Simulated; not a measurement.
## SnO2: a ladder of calculations

Cell of run 1: a computed structure from the Materials Project (it need not be an observed phase), atoms as given.

```cif
data_structure
_symmetry_space_group_name_H-M 'P 1'
_symmetry_Int_Tables_number 1
_cell_length_a 5.8197
_cell_length_b 5.8197
_cell_length_c 5.8197
_cell_angle_alpha 112.130
_cell_angle_beta 108.153
_cell_angle_gamma 108.164
_cell_volume 151.49
loop_
_atom_site_label
_atom_site_type_symbol
_atom_site_fract_x
_atom_site_fract_y
_atom_site_fract_z
_atom_site_occupancy
Sn1 Sn 0.99640 0.24640 0.75000 1
Sn2 Sn 0.00360 0.75360 0.25000 1
Sn3 Sn 0.50000 0.50000 0.50000 1
Sn4 Sn 0.50000 0.00000 0.00000 1
O5 O 0.19350 0.19623 0.50272 1
O6 O 0.69756 0.75406 0.94351 1
O7 O 0.19350 0.69078 0.99728 1
O8 O 0.31056 0.75406 0.55649 1
O9 O 0.68944 0.24594 0.44350 1
O10 O 0.30244 0.24594 0.05649 1
O11 O 0.80650 0.30922 0.00272 1
O12 O 0.80650 0.80377 0.49728 1
```

Sites (sets of like atoms) are named by element and the number of their first atom in this list.

All runs are DFT with the program (plane waves and PAW, scalar-relativistic unless spin–orbit coupling is named, Γ-centred meshes, Fermi–Dirac smearing where given) in this cell.

Run 1: PBE, gradients read without the response of the cores, atoms as given; 420 eV, 5×5×5 k-points, smearing 0.02 eV.
Run 2: r2SCAN, gradients read without the response of the cores, atoms as given; 500 eV, 5×5×5 k-points, smearing 0.02 eV.
Run 3: PBE, gradients read without the response of the cores, atoms as given; 300 eV, 5×5×5 k-points, smearing 0.02 eV; this cutoff lies below the one recommended for these PAW files.

```json
{"run": "1", "Sn1 V_zz (η)": "-4.71 (0.90)", "Sn3 V_zz (η)": "-4.69 (0.90)", "O V_zz (η)": "-11.59 (0.13)"}
{"run": "2", "Sn1 V_zz (η)": "?", "Sn3 V_zz (η)": "?", "O V_zz (η)": "?"}
{"run": "3", "Sn1 V_zz (η)": "-4.72 (0.88)", "Sn3 V_zz (η)": "-4.70 (0.88)", "O V_zz (η)": "-11.03 (0.13)"}
```

V_zz in 10²¹ V/m².

Problem. Estimate the row of run 2.

Solution. Sn1: -4.60 (0.90); Sn3: -4.58 (0.90); O: -11.33 (0.11). It lies nearest to run 1, from whose tensors on these sites it differs by 0.26 at most (largest principal value of the difference, on O). Taken one at a time, the cutoff moves the tensors on these sites by up to 0.56 (largest principal value of the change, on O), the functional (r2SCAN with its higher cutoff) by 0.26 (O).

Without spin–orbit coupling (the program notes it for Sn) the gradients can shift by some per cent, and by up to a factor of two, as the program warns. Without spin–orbit coupling (the program notes it for Sn) the gradients can shift by some per cent, and by up to a factor of two, as the program warns. The cell isn't the equilibrium one in run 2 (calculated pressure -8 GPa), and the entry's cell may itself be off.

Timing: 3 timed runs behind this (inputs of 12 atoms) took 8.4 to 34 s of wall time each, on one thread of Intel Xeon Platinum 8375C (Ice Lake). Launch command: `dft run input.yaml --threads 1 --pin off --max-ram 3072MiB --backend cpu --events-out ev --progress --plain --runs-dir out`. The hosts were shared, so the times are rough. The program was a development build.
